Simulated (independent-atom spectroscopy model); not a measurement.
## BaZrP₂O₈: electron backscattering and penetration

Material: BaZrP₂O₈, density 3.776 g/cm³ (from a cell in the Crystallography Open Database). Monte Carlo simulation with 6000 electron tracks, free-atom Dirac elastic cross sections and the Joy-Luo stopping power; no straggling, secondaries or channelling.

Beam tilt 30° from the normal.

```csv
beam (keV),backscatter coefficient,mean exit energy / beam energy,depth holding 99 % of tracks (nm),median deposition depth (nm),radius holding 90 % of exits (nm)
7,0.31,0.68,420,130,240
15,0.32,0.69,1400,440,860
50,0.34,0.70,11000,3300,6600
```

Run: 2.4 s of CPU time on 1 thread of Intel(R) Xeon(R) Processor @ 2.60GHz (shared host), peak memory 0.87 GiB.
